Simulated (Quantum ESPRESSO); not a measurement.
# CuPd (P1) in Quantum ESPRESSO: single point with PBE

Aim: the single point of CuPd with PBE.

All numbers are computed with Quantum ESPRESSO 7.5; they aren't measurements. Logs are shortened: lines on timing, memory, paths and dates and some standing lists are left out, and cuts for length are marked.

## Step 1: Starting point

The typed cell holds 2 atoms: a = 2.678 Å, b = 2.824 Å, c = 3.480 Å, α = 93.07°, β = 83.59°, γ = 85.34°.

## Step 2: Single point, PBE

File run.py:

```python
import numpy as np
from ase.calculators.espresso import Espresso, EspressoProfile
from ase.io import read

atoms = read('CuPd.xyz')

input_data = {
    'control': {'calculation': 'scf', 'prefix': 'pwscf', 'outdir': './tmp', 'tprnfor': True, 'tstress': True, 'disk_io': 'nowf'},
    'system': {'ecutwfc': 60.0, 'ecutrho': 440.0, 'nbnd': 22, 'occupations': 'smearing', 'smearing': 'fd', 'degauss': 0.00367493},
    'electrons': {'conv_thr': 4e-10, 'electron_maxstep': 120, 'mixing_beta': 0.5},
}
pseudopotentials = {'Cu': 'Cu.paw.z_11.ld1.psl.v1.0.0-low.upf', 'Pd': 'Pd_ONCV_PBE-1.0.oncvpsp.upf'}
profile = EspressoProfile(command='pw.x', pseudo_dir='pseudo')
dft = Espresso(profile=profile, input_data=input_data, pseudopotentials=pseudopotentials, kpts=(10, 9, 8), koffset=(0, 0, 0))
atoms.calc = dft

print(f'energy {atoms.get_potential_energy():.8f} eV')
print('forces (eV/A)')
print(np.round(atoms.get_forces(), 6))
print('stress (eV/A^3, Voigt)')
print(np.round(atoms.get_stress(), 8))
print(f'Fermi level {dft.get_fermi_level():.4f} eV')
```

File CuPd.xyz:

```xyz
2
Lattice="2.6696380400 0.1145487000 0.1709563600 0.1145487000 2.8200721900 -0.0867591400 0.1709563600 -0.0867591400 3.4742897700" Properties=species:S:1:pos:R:3 pbc="T T T"
Cu     2.6641141702      0.1176738661      0.1755696443
Pd     1.4830954198      1.4208057089      1.7746302107
```

Potentials or basis: SSSP 1.3 efficiency PBE.

Command:

```sh
$ OMP_NUM_THREADS=1 python run.py
```

The log of the run:

```text
energy -6344.31426898 eV
forces (eV/A)
[[ 0.119006 -0.103759 -0.172708]
 [-0.119006  0.103759  0.172708]]
stress (eV/A^3, Voigt)
[-0.10111394 -0.06534803 -0.09214446 -0.06995351  0.08853335  0.04945013]
Fermi level 17.0407 eV
```

espresso.pwi:

```text
&CONTROL
   calculation      = 'scf'
   tstress          = .true.
   tprnfor          = .true.
   outdir           = './tmp'
   prefix           = 'pwscf'
   disk_io          = 'nowf'
   pseudo_dir       = 'pseudo'
/
&SYSTEM
   nbnd             = 22
   ecutwfc          = 60.0
   ecutrho          = 440.0
   occupations      = 'smearing'
   degauss          = 0.00367493
   smearing         = 'fd'
   ntyp             = 2
   nat              = 2
   ibrav            = 0
/
&ELECTRONS
   electron_maxstep = 120
   conv_thr         = 4e-10
   mixing_beta      = 0.5
/
&IONS
/
&CELL
/
&FCP
/
&RISM
/
ATOMIC_SPECIES
Cu 63.546 Cu.paw.z_11.ld1.psl.v1.0.0-low.upf
Pd 106.42 Pd_ONCV_PBE-1.0.oncvpsp.upf

K_POINTS automatic
10 9 8  0 0 0

CELL_PARAMETERS angstrom
2.66963804000000 0.11454870000000 0.17095636000000
0.11454870000000 2.82007219000000 -0.08675914000000
0.17095636000000 -0.08675914000000 3.47428977000000

ATOMIC_POSITIONS angstrom
Cu 2.6641141702 0.1176738661 0.1755696443  
Pd 1.4830954198 1.4208057089 1.7746302107
```

espresso.pwo:

```text
This program is part of the open-source Quantum ESPRESSO suite
     for quantum simulation of materials; please cite
         "P. Giannozzi et al., J. Phys.:Condens. Matter 21 395502 (2009);
         "P. Giannozzi et al., J. Phys.:Condens. Matter 29 465901 (2017);
         "P. Giannozzi et al., J. Chem. Phys. 152 154105 (2020);
     in publications or presentations arising from this work. More details at

Warning: card &CELL ignored
Warning: card &FCP ignored
Warning: card &RISM ignored

     file Cu.paw.z_11.ld1.psl.v1.0.0-low.upf: wavefunction(s)  4S 3D renormalized

     G-vector sticks info
     --------------------
     sticks:   dense  smooth     PW     G-vecs:    dense   smooth      PW
     Sum         939     515    161                27343    11025    1953

     Using Slab Decomposition

     bravais-lattice index     =            0
     lattice parameter (alat)  =       5.0599  a.u.
     unit-cell volume          =     175.4900 (a.u.)^3
     number of atoms/cell      =            2
     number of atomic types    =            2
     number of electrons       =        29.00
     number of Kohn-Sham states=           22
     kinetic-energy cutoff     =      60.0000  Ry
     charge density cutoff     =     440.0000  Ry
     scf convergence threshold =      4.0E-10
     mixing beta               =       0.5000
     number of iterations used =            8  plain     mixing
     Exchange-correlation= PBE
                           (   1   4   3   4   0   0   0)

     celldm(1)=   5.059851  celldm(2)=   0.000000  celldm(3)=   0.000000
     celldm(4)=   0.000000  celldm(5)=   0.000000  celldm(6)=   0.000000

     crystal axes: (cart. coord. in units of alat)
               a(1) = (   0.997042   0.042781   0.063848 )
               a(2) = (   0.042781   1.053226  -0.032402 )
               a(3) = (   0.063848  -0.032402   1.297559 )

     reciprocal axes: (cart. coord. in units 2 pi/alat)
               b(1) = (  1.008035 -0.042504 -0.050663 )
               b(2) = ( -0.042504  0.951986  0.025864 )
               b(3) = ( -0.050663  0.025864  0.773816 )

     PseudoPot. # 1 for Cu read from file:
     Cu.paw.z_11.ld1.psl.v1.0.0-low.upf
     Pseudo is Projector augmented-wave + core cor, Zval = 11.0
     Generated using &quot;atomic&quot; code by A. Dal Corso  v.6.3MaX
     Shape of augmentation charge: PSQ
     Using radial grid of 1199 points,  6 beta functions with:
                l(1) =   0
                l(2) =   0
                l(3) =   1
                l(4) =   1
                l(5) =   2
                l(6) =   2
     Q(r) pseudized with 0 coefficients

     PseudoPot. # 2 for Pd read from file:
     Pd_ONCV_PBE-1.0.oncvpsp.upf
     Pseudo is Norm-conserving, Zval = 18.0
     Generated using ONCVPSP code by D. R. Hamann
     Using radial grid of 1410 points,  6 beta functions with:
                l(1) =   0
                l(2) =   0
                l(3) =   1
                l(4) =   1
                l(5) =   2
                l(6) =   2

     atomic species   valence    mass     pseudopotential
     Cu               11.00    63.54600     Cu( 1.00)
     Pd               18.00   106.42000     Pd( 1.00)

     No symmetry found

   Cartesian axes

     site n.     atom                  positions (alat units)
         1        Cu     tau(   1) = (   0.9949792   0.0439482   0.0655708  )
         2        Pd     tau(   2) = (   0.5538986   0.5306350   0.6627795  )

     number of k points=   362  Fermi-Dirac smearing, width (Ry)=  0.0037

     Number of k-points >= 100: set verbosity='high' to print them.

     Dense  grid:    27343 G-vectors     FFT dimensions: (  36,  36,  45)

     Smooth grid:    11025 G-vectors     FFT dimensions: (  25,  27,  36)

     Initial potential from superposition of free atoms

     starting charge      28.9994, renormalised to      29.0000
     Starting wfcs are   19 randomized atomic wfcs +    3 random wfcs

     Self-consistent Calculation

     iteration #  1     ecut=    60.00 Ry     beta= 0.50
     Davidson diagonalization with overlap
     ethr =  1.00E-02,  avg # of iterations =  4.0

     total energy              =    -465.86800126 Ry
     estimated scf accuracy    <       0.71393945 Ry

     iteration #  2     ecut=    60.00 Ry     beta= 0.50
     Davidson diagonalization with overlap
     ethr =  2.46E-03,  avg # of iterations =  2.0

     total energy              =    -466.08025352 Ry
     estimated scf accuracy    <       2.43376106 Ry

     iteration #  3     ecut=    60.00 Ry     beta= 0.50
     Davidson diagonalization with overlap
     ethr =  2.46E-03,  avg # of iterations =  2.0

     total energy              =    -466.30190758 Ry
     estimated scf accuracy    <       0.11343585 Ry

     iteration #  4     ecut=    60.00 Ry     beta= 0.50
     Davidson diagonalization with overlap
     ethr =  3.91E-04,  avg # of iterations =  1.1

     total energy              =    -466.29211575 Ry
     estimated scf accuracy    <       0.04189363 Ry

     iteration #  5     ecut=    60.00 Ry     beta= 0.50
     Davidson diagonalization with overlap
     ethr =  1.44E-04,  avg # of iterations =  1.3

     total energy              =    -466.29834459 Ry
     estimated scf accuracy    <       0.00155182 Ry

     iteration #  6     ecut=    60.00 Ry     beta= 0.50
     Davidson diagonalization with overlap
     ethr =  5.35E-06,  avg # of iterations =  3.3

     total energy              =    -466.29853616 Ry
     estimated scf accuracy    <       0.00000809 Ry

     iteration #  7     ecut=    60.00 Ry     beta= 0.50
     Davidson diagonalization with overlap
     ethr =  2.79E-08,  avg # of iterations =  3.4

     total energy              =    -466.29853800 Ry
     estimated scf accuracy    <       0.00001342 Ry

     iteration #  8     ecut=    60.00 Ry     beta= 0.50
     Davidson diagonalization with overlap
     ethr =  2.79E-08,  avg # of iterations =  1.2

     total energy              =    -466.29853869 Ry
     estimated scf accuracy    <       0.00000074 Ry

     iteration #  9     ecut=    60.00 Ry     beta= 0.50
     Davidson diagonalization with overlap
     ethr =  2.56E-09,  avg # of iterations =  2.0

     total energy              =    -466.29853887 Ry
     estimated scf accuracy    <       0.00000037 Ry

     iteration # 10     ecut=    60.00 Ry     beta= 0.50
     Davidson diagonalization with overlap
     ethr =  1.28E-09,  avg # of iterations =  1.0

     total energy              =    -466.29853890 Ry
     estimated scf accuracy    <       0.00000001 Ry

     iteration # 11     ecut=    60.00 Ry     beta= 0.50
     Davidson diagonalization with overlap
     ethr =  5.13E-11,  avg # of iterations =  1.8

     End of self-consistent calculation

     Number of k-points >= 100: set verbosity='high' to print the bands.

     the Fermi energy is    17.0407 ev

!    total energy              =    -466.29853890 Ry
     estimated scf accuracy    <          7.3E-11 Ry
     smearing contrib. (-TS)   =      -0.00085636 Ry
     internal energy E=F+TS    =    -466.29768254 Ry

     The total energy is F=E-TS. E is the sum of the following terms:
     one-electron contribution =    -107.58407053 Ry
     hartree contribution      =      81.78495351 Ry
     xc contribution           =     -69.55781368 Ry
     ewald contribution        =    -281.09749394 Ry
     one-center paw contrib.   =     -89.84325790 Ry

     convergence has been achieved in  11 iterations

     Forces acting on atoms (cartesian axes, Ry/au):

     atom    1 type  1   force =     0.00462860   -0.00403557   -0.00671727
     atom    2 type  2   force =    -0.00462860    0.00403557    0.00671727

     Total force =     0.012871     Total SCF correction =     0.000001

     Computing stress (Cartesian axis) and pressure

          total   stress  (Ry/bohr**3)                   (kbar)     P=      138.11
   0.00110127  -0.00053858  -0.00096425          162.00      -79.23     -141.85
  -0.00053858   0.00071173   0.00076189          -79.23      104.70      112.08
  -0.00096425   0.00076189   0.00100358         -141.85      112.08      147.63

=------------------------------------------------------------------------------=
   JOB DONE.
=------------------------------------------------------------------------------=
```

Run time: 1.8 min. Hardware: 1 thread of Intel Xeon Platinum 8488C (Sapphire Rapids), shared host; peak memory 0.3 GiB.

Results:

```
Free energy            : -6344.3148 eV
Pressure               : 13.8 GPa
Largest force          : 0.234 eV/Å
Band gap on the k mesh : none (metal or under the smearing width)
```

Forces on the atoms (eV/Å):
```
Cu   0.119 -0.104 -0.173
Pd  -0.119  0.104  0.173
```

Stress tensor (GPa, compression positive):
```
 16.20  -7.92 -14.18
 -7.92  10.47  11.21
-14.18  11.21  14.76
```
